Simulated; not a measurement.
**Stress against strain in TiSe2**

```xyz
3
Lattice="3.5360 0.0000 0.0000 -1.7680 3.0623 0.0000 0.0000 0.0000 6.0040" Properties=species:S:1:pos:R:3 pbc="T T T"
Ti    0.0000    0.0000    0.0000
Se    0.0000    2.0415    1.5322
Se    1.7680    1.0208    4.4718
```

Atoms are numbered in the order listed.

The cell is COD entry 1548816, which may be a prediction rather than a measurement; nothing was relaxed.

Computed with an electronic-structure code, DFT, PBE, all-electron LAPW, scalar-relativistic.

Sampling and basis: a Γ-centred 12×12×6 k mesh, Fermi–Dirac smearing of 0.03 eV, basis error target 1 meV/atom, no spin polarisation.

The strain is applied along the Cartesian axes of the cell as listed (the other components stay zero). Fractional coordinates are held (clamped ions).

σ is the change of stress from the unstrained cell, whose pressure is 1.50 GPa (positive in compression); in σ tension is positive, so slopes are stress–strain coefficients at that pressure. In a metal the k mesh adds noise.

Only quantities that a quadratic follows smoothly over the whole series are listed; rougher ones are left out.

```tsv
εzz	σzz (GPa)	σxx (GPa)
-0.0300	-4.38	-2.02
-0.0200	-2.86	-1.30
-0.0100	-1.39	-0.64
0.0000	0.00	0.00
0.0200	2.54	1.20
0.0300	3.67	1.79
```

Q: Fit the series and read off the stiffness at zero strain.

A: Least-squares fits y = p0 + p1 x + p2 x² to the rows give σzz (GPa): p1 = 134, p2 = -390; σxx (GPa): p1 = 63.2, p2 = -130. So C33 = 134 GPa and C13 = 63 GPa, for these axes.

Q: One run, at εzz = 0.0100, is withheld. Predict its row.

A: The fits give 1.30, 0.62; the run gave 1.31, 0.61.

Cost: 7 timed runs behind this (inputs of 3 atoms) needed 43 to 71 s of wall time each (median 59 s), on one thread of Arm Neoverse V1 or Intel Xeon Platinum 8375C (Ice Lake), where recorded. Launch command of the longest: `dft run input.yaml --threads 1 --pin off --max-ram 6144MiB --backend cpu --events-out ev --progress --plain --runs-dir out`. Some hosts were shared with other jobs. The program was a development build.
